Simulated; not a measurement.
An input for the program (TaSe2):

File input.yaml:

```yaml
crystal:
  lattice:
    - [3.5098476785, 0.0, 0.0]
    - [-1.7549238393, 3.039617253, 0.0]
    - [0.0, 0.0, 6.59959885]
  atoms:
    - { symbol: Ta, position: [0.0, 0.0, 0.0] }
    - { symbol: Se, position: [0.3333333333, 0.6666666667, 0.24660727] }
    - { symbol: Se, position: [0.6666666667, 0.3333333333, 0.75339273] }
hamiltonian:
  xc: pbe
  pseudopotentials: { kind: paw }
kpoints:
  mp_grid: { grid: [9, 9, 4] }
scf:
  occupations: { method: fermi_dirac, width: 0.05 }
output:
  eigenvalues: true
dielectric:
  method: response
```

Potentials or basis: built-in PAW.

The run is started by

```bash
$ dft run input.yaml --threads 2 --pin off --max-ram 5632MiB --backend cpu --events-out ev --progress --plain --runs-dir out
```

Q: Does this run start?

A: The run stopped without a result. It printed:

Output:

```text
Error: inconsistent input (total_charge, dielectric): the neutral cell has an odd electron count (45.000), which no filling of whole bands holds here — the response to a homogeneous field is an insulator's; give the cell's own charge, if that leaves an even count, or lock an odd total moment (magnetization.spin_polarized: true, magnetization.spin_locking.lock_magnetization: hard, an odd magnetization.initial_magnetization), or remove dielectric
```

Timing: the run behind this (3 atoms in its input) lasted 0.04 s of wall time on 2 threads of Intel Xeon 6975P-C (Granite Rapids), with a peak memory of 0.095 GiB. The host was shared with other jobs. The program was a development build.
